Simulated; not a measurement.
Runs of the program on HfTaN2. Symmetry: R-3m, No. 166, trigonal system. The conventional cell has a = 3.173 Å, b = 3.173 Å, c = 15.403 Å, α = 90.00°, β = 90.00°, γ = 120.00°. Ta (site symmetry -3m) is surrounded by 6 N at 2.24 Å. Hf (site symmetry -3m) is surrounded by 6 N at 2.23 Å. N (site symmetry 3m) is surrounded by 3 Hf at 2.23 Å and 3 Ta at 2.24 Å. The cell comes from a database or a generator and needn't be the stable form of this composition.

```csv
level,U,gap on the mesh (eV),pressure (GPa),largest force (eV/Å)
PBEsol+U,"Hf d U = 4 eV, Ta d U = 4 eV",none,-2.5,(c)
PBEsol+U,"Hf d U = 6 eV, Ta d U = 6 eV",none,0.8,(a)
PBEsol+U,"Hf d U = 2 eV, Ta d U = 2 eV",none,(b),0.11
PBEsol,-,none,-7.7,0.26
PBEsol+U,"Hf d U = 8 eV, Ta d U = 8 eV",none,8.6,0.66
```

Alike in all rows: task density of states; potentials or basis all-electron LAPW, scalar-relativistic; no spin polarisation; cell as given; k mesh 10 × 10 × 10; cutoff (eV) 324; smearing fermi-dirac 0.05 eV; basis error allowed 0.002 eV/atom.

Question: Fill in the values left out.

Answer: (a) 0.37; (b) -5.2; (c) 0.10.

Caveats: U is the effective U less J, on atomic orbitals that reach past the spheres (some runs); U without spin polarisation on a metal has little footing (some runs).

A k mesh can miss the band edges, and the runs leave out spin-orbit coupling on Hf, Ta.

A gap of «none» marks a metal or a gap under the smearing width.

Run times: 5 timed runs behind this (inputs of 4 atoms) needed 64 s to 8.1 min of wall time each (median 76 s), on 2 threads of Arm Neoverse V2. Launch command: `dft run input.yaml --threads 2 --pin off --max-ram 8192MiB --backend cpu --events-out ev --progress --plain --runs-dir out`. The hosts were shared, so the times are rough. The program was a development build.
